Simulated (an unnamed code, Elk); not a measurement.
**YbPd: Fourier components of the all-electron density**

```xyz
2
Lattice="3.4470 0.0000 0.0000 0.0000 3.4470 0.0000 0.0000 0.0000 3.4470" Properties=species:S:1:pos:R:3 pbc="T T T"
Yb    1.7235    1.7235    1.7235
Pd    0.0000    0.0000    0.0000
```

Atom numbers follow the list: Yb1, Pd2.

The cell is COD entry 1523885, as deposited and not checked against the literature; nothing was relaxed.

Spin polarisation is left out, and whether a magnetic state lies lower isn't shown here. Semilocal functionals without U also describe localised f shells poorly.

Spin–orbit coupling is left out, though it moves levels of the heavy atoms by tenths of an eV or more.

Theory: DFT, PBE, all-electron APW+lo, Dirac cores, scalar-relativistic bands (Elk 11.2.3 with local patches).

Numerical set-up: a Γ-centred 8×8×8 k mesh, Fermi–Dirac smearing of 0.0544 eV, R·Kmax = 8 on the mean sphere radius, lmax = 10, no spin polarisation; the unnamed code's LAPW agrees with Elk's plain run of this crystal in finding no gap (where the two part, Elk's levels and gaps are left out).

|F| is in electrons for the cell listed above (2 atoms), for atoms at rest (no thermal factor, no anomalous dispersion); h k l refer to that cell's reciprocal vectors, one member of each set of equal d and |F|.

| h k l | count | d (Å) | sin θ/λ (1/Å) | F modulus (e) |
| --- | --- | --- | --- | --- |
| 1 0 0 | 6 | 3.4470 | 0.145 | 22.48 |
| 1 -1 0 | 12 | 2.4374 | 0.205 | 95.35 |
| 1 1 1 | 8 | 1.9901 | 0.251 | 21.65 |
| 0 0 2 | 6 | 1.7235 | 0.290 | 84.77 |
| 1 2 0 | 24 | 1.5415 | 0.324 | 20.33 |
| 1 -2 1 | 24 | 1.4072 | 0.355 | 77.49 |
| 0 2 -2 | 12 | 1.2187 | 0.410 | 71.93 |
| 0 3 0 | 6 | 1.1490 | 0.435 | 18.07 |
| 1 -2 2 | 24 | 1.1490 | 0.435 | 18.05 |
| 3 1 0 | 24 | 1.0900 | 0.459 | ? |
| 1 -3 1 | 24 | 1.0393 | 0.481 | 17.11 |
| 2 -2 -2 | 8 | 0.9951 | 0.502 | 63.98 |
| 3 -2 0 | 24 | 0.9560 | 0.523 | 16.23 |
| 3 -1 -2 | 48 | 0.9212 | 0.543 | ? |
| 0 4 0 | 6 | 0.8618 | 0.580 | 58.38 |
| 2 -2 -3 | 24 | 0.8360 | 0.598 | 14.69 |
| 4 -1 0 | 24 | 0.8360 | 0.598 | 14.71 |
| 1 1 4 | 24 | 0.8125 | 0.615 | 56.16 |
| 3 0 3 | 12 | 0.8125 | 0.615 | 56.17 |
| 1 3 -3 | 24 | 0.7908 | 0.632 | 14.02 |
| 0 2 4 | 24 | 0.7708 | 0.649 | 54.18 |
| 1 4 -2 | 48 | 0.7522 | 0.665 | 13.39 |
| 3 2 3 | 24 | 0.7349 | 0.680 | ? |
| 4 2 2 | 24 | 0.7036 | 0.711 | 50.79 |
| 3 0 4 | 24 | 0.6894 | 0.725 | 12.27 |
| 5 0 0 | 6 | 0.6894 | 0.725 | 12.29 |
| 1 3 4 | 48 | 0.6760 | 0.740 | 49.31 |
| 5 0 -1 | 24 | 0.6760 | 0.740 | 49.29 |
| 3 -3 3 | 8 | 0.6634 | 0.754 | 11.77 |
| 5 1 -1 | 24 | 0.6634 | 0.754 | 11.79 |

(1) Fill in the row 3 -1 -2.

(2) Fill in the row 3 2 3.

(3) Fill in the row 3 1 0.

(4) What is F(000)?

Answers

(1) |F| = 60.98 e.

(2) |F| = 52.41 e.

(3) |F| = 67.52 e.

(4) The number of electrons in the cell, 116.

Wall times with 2 atoms in the input: unnamed code, 69 s, on one thread (processor not recorded). The unnamed code was a development build.
